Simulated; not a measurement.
Runs of the program on MnPt. It takes space group P4/mmm (No. 123, tetragonal). Conventional cell: a = 2.830 Å, b = 2.830 Å, c = 3.660 Å, α = 90.00°, β = 90.00°, γ = 90.00°. Around Pt (site symmetry 4/mmm) lie 8 Mn at 2.71 Å and 4 Pt at 2.83 Å. Mn (site symmetry 4/mmm) is surrounded by 8 Pt at 2.71 Å and 4 Mn at 2.83 Å.

```tsv
task	level	cell	k mesh	cutoff (eV)	smearing	gap on the mesh (eV)	pressure (GPa)	moment (μB)	relaxed volume (Å³/atom)
phonons	PBE	as given	7 × 7 × 5	285	fermi-dirac 0.05 eV	none	-	(b)	-
single point	PBE	as given	9 × 9 × 7	266	gaussian 0.028 eV	none	(c)	(a)	-
relaxation of cell and atoms	PBEsol+D4	relaxed	9 × 9 × 7	-	fermi-dirac 0.05 eV	-	0.0	4.29	14.21
relaxation of cell and atoms	LDA	relaxed	9 × 9 × 7	-	fermi-dirac 0.05 eV	-	0.0	2.14	12.85
single point	PBE	as given	9 × 9 × 7	266	gaussian 0.012 eV	none	4.2	4.14	-
```

Alike in all rows: potentials or basis all-electron LAPW, scalar-relativistic; spin collinear, ferromagnetic start; basis error allowed 0.001 eV/atom.

Task: Estimate the missing entries.

Result: (a) 4.16; (b) 4.12; (c) 4.4.

Caveats: the k mesh is thin for a metal, which can move the energy by tens of meV per atom (some runs); a metal's response needs a denser mesh (some runs); the volume moved by -12 % from the deposited cell, more than functionals usually miss (some runs).

A k mesh can miss the band edges, and the runs leave out spin-orbit coupling on Pt.

A gap of «none» marks a metal or a gap under the smearing width.

Wall-clock times: PBE single point (2 runs, 2 atoms), 33 s each; PBE phonon run, 1.9 min; PBEsol+D4 cell relaxation (2 atoms), 3.5 min; LDA cell relaxation (2 atoms), 3.9 min. They ran on 2 threads of Arm Neoverse V1. The times give a sense of scale, and aren't a controlled comparison. The hosts were shared, so the times are rough. The program was a development build.
